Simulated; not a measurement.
Au: the effect of target pressure

The system is Au.

```xyz
2
Lattice="2.9000 0.0000 0.0000 -1.4500 2.5115 0.0000 0.0000 0.0000 4.8800" Properties=species:S:1:pos:R:3 pbc="T T T"
Au    1.4500    0.8372    1.2200
Au    0.0000    1.6743    3.6600
```

This isn't the form of Au at room conditions, which is fcc.

Alike in all runs:

```yaml
Program: an electronic-structure code
Task: relaxation of cell and atoms
Functional: PBEsol
Potentials_or_basis: all-electron LAPW, scalar-relativistic
Basis_error_allowed: 0.001 eV/atom
k_mesh: 11 × 11 × 6
Occupations: fermi-dirac, width 0.05 eV
Spin: no spin polarisation
```

Each run relaxes the cell or the atoms first.

```tsv
target pressure	relaxed volume (Å³/atom)
0 GPa	17.02
5 GPa	16.57
10 GPa	16.18
20 GPa	15.56
30 GPa	?
```

What does the run with target pressure 30 GPa give?

Relaxed volume 15.06 Å³/atom.

Worked out: In Murnaghan's law V^(-B') rises as a straight line in P. The other rows fit best with B' = 5.6, V0 = 17.02 Å³/atom and B0 = 171 GPa, which gives 15.07 Å³/atom at 30 GPa, against the run's 15.06.

Caveats: the volume moved by over 15 % (some runs).

Time and hardware: 5 timed runs behind this (PBEsol cell relaxation; inputs of 2 atoms) took 3.6 to 4.3 min of wall time each (median 4 min), on one thread of Intel Xeon at 2.5 GHz (Skylake/Cascade Lake). The hosts were shared with other jobs. The program was a development build.
